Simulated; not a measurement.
What does the program print for the nuclei with this input?

The cell is a computed structure from the Materials Project (it need not be an observed phase).

```yaml
crystal:
  lattice:
    - [7.846332, 0.0, 0.0]
    - [0.0, 3.794958, 0.0]
    - [-1.501048, 0.0, 9.20891]
  atoms:
    - { symbol: Li, position: [0.301787, 0.75, 0.414845] }
    - { symbol: Li, position: [0.509314, 0.75, 0.856662] }
    - { symbol: Li, position: [0.490686, 0.25, 0.143338] }
    - { symbol: Li, position: [0.698213, 0.25, 0.585155] }
    - { symbol: Ti, position: [0.157375, 0.25, 0.975785] }
    - { symbol: Ti, position: [0.043695, 0.25, 0.278083] }
    - { symbol: Ti, position: [0.274679, 0.25, 0.668962] }
    - { symbol: Ti, position: [0.725321, 0.75, 0.331038] }
    - { symbol: Ti, position: [0.956305, 0.75, 0.721917] }
    - { symbol: Ti, position: [0.842625, 0.75, 0.024215] }
    - { symbol: O, position: [0.090548, 0.75, 0.948214] }
    - { symbol: O, position: [0.992373, 0.75, 0.249806] }
    - { symbol: O, position: [0.180963, 0.25, 0.452406] }
    - { symbol: O, position: [0.208434, 0.75, 0.674024] }
    - { symbol: O, position: [0.356403, 0.25, 0.899103] }
    - { symbol: O, position: [0.23982, 0.25, 0.170569] }
    - { symbol: O, position: [0.489026, 0.25, 0.652761] }
    - { symbol: O, position: [0.510974, 0.75, 0.347239] }
    - { symbol: O, position: [0.76018, 0.75, 0.829431] }
    - { symbol: O, position: [0.643597, 0.75, 0.100897] }
    - { symbol: O, position: [0.791566, 0.25, 0.325976] }
    - { symbol: O, position: [0.819037, 0.75, 0.547594] }
    - { symbol: O, position: [0.007627, 0.25, 0.750194] }
    - { symbol: O, position: [0.909452, 0.25, 0.051786] }
kpoints:
  mp_grid: { grid: [3, 6, 3] }
scf:
  occupations: { method: fermi_dirac, width: 0.02 }
hamiltonian:
  xc: pbe
  pseudopotentials: { kind: paw }
output:
  forces: true
  stress: true
  populations: true
  efg:
    quadrupole_moments_barn: { Li: -0.0401, Ti: 0.247, O: -0.02558 }
    contact_densities: true
```

```sh
dft run input.yaml --threads 1 --pin off --max-ram 2560MiB --backend cpu --events-out ev --progress --plain --runs-dir out
```

Of the output, the block on the nuclei alone is shown; the set-up, the SCF iterations, energies, forces and stress are cut. One atom of each set with nearly equal values is shown.

```
--- PAW observables at the nuclei: V_zz in 10²¹ V/m², potentials from the cell's mean, atoms counted from 1 ---
  atom   1  Li V_zz =    +0.270205   η = 0.8412   by run symmetry: allowed   C_q = -0.2620 MHz
            electrostatic potential = -169.390849 V   contact ρ = 94.413202 e/Å³
  atom   2  Li V_zz =    -0.127071   η = 0.8269   by run symmetry: allowed   C_q = +0.1232 MHz
            electrostatic potential = -168.900609 V   contact ρ = 94.277557 e/Å³
  atom   5  Ti V_zz =    -3.106197   η = 0.4651   by run symmetry: allowed   C_q = -18.5516 MHz
            electrostatic potential = -2524.369401 V   contact ρ = 56792.374094 e/Å³
  atom   6  Ti V_zz =    +2.718988   η = 0.3695   by run symmetry: allowed   C_q = +16.2390 MHz
            electrostatic potential = -2524.031631 V   contact ρ = 56792.059738 e/Å³
  atom   7  Ti V_zz =    +5.168982   η = 0.3547   by run symmetry: allowed   C_q = +30.8714 MHz
            electrostatic potential = -2524.599324 V   contact ρ = 56791.366978 e/Å³
  atom  11  O  V_zz =    +2.388715   η = 0.2864   by run symmetry: allowed   C_q = -1.4775 MHz
            electrostatic potential = -621.433577 V   contact ρ = 2156.771613 e/Å³
  atom  12  O  V_zz =    +1.470307   η = 0.4118   by run symmetry: allowed   C_q = -0.9094 MHz
            electrostatic potential = -621.299071 V   contact ρ = 2156.952941 e/Å³
  atom  13  O  V_zz =    -1.768285   η = 0.3481   by run symmetry: allowed   C_q = +1.0937 MHz
            electrostatic potential = -621.598012 V   contact ρ = 2157.671165 e/Å³
  atom  14  O  V_zz =    -1.566954   η = 0.5657   by run symmetry: allowed   C_q = +0.9692 MHz
            electrostatic potential = -621.605380 V   contact ρ = 2157.035812 e/Å³
  atom  15  O  V_zz =    -2.725212   η = 0.7667   by run symmetry: allowed   C_q = +1.6856 MHz
            electrostatic potential = -621.776084 V   contact ρ = 2158.004696 e/Å³
  atom  16  O  V_zz =    -1.887003   η = 0.7233   by run symmetry: allowed   C_q = +1.1672 MHz
            electrostatic potential = -621.709082 V   contact ρ = 2158.167850 e/Å³
  atom  17  O  V_zz =    -2.465545   η = 0.3371   by run symmetry: allowed   C_q = +1.5250 MHz
            electrostatic potential = -622.336846 V   contact ρ = 2159.173082 e/Å³
```

The run took 76 s of wall time (76 s of CPU time) and 0.8 GiB at its peak, on 1 thread of Arm Neoverse V1 (aarch64; 8 cores open to the job, memory cap 2.5 GiB, no GPU), a shared host with a load of 0.7 a core.

The largest force is 0.6 eV/Å, so the atoms aren't at the calculated equilibrium and relaxing them would move these values. With these PAW files V_zz is typically within 2 to 3 % of all-electron values, but misses above 10 % occur on Li.
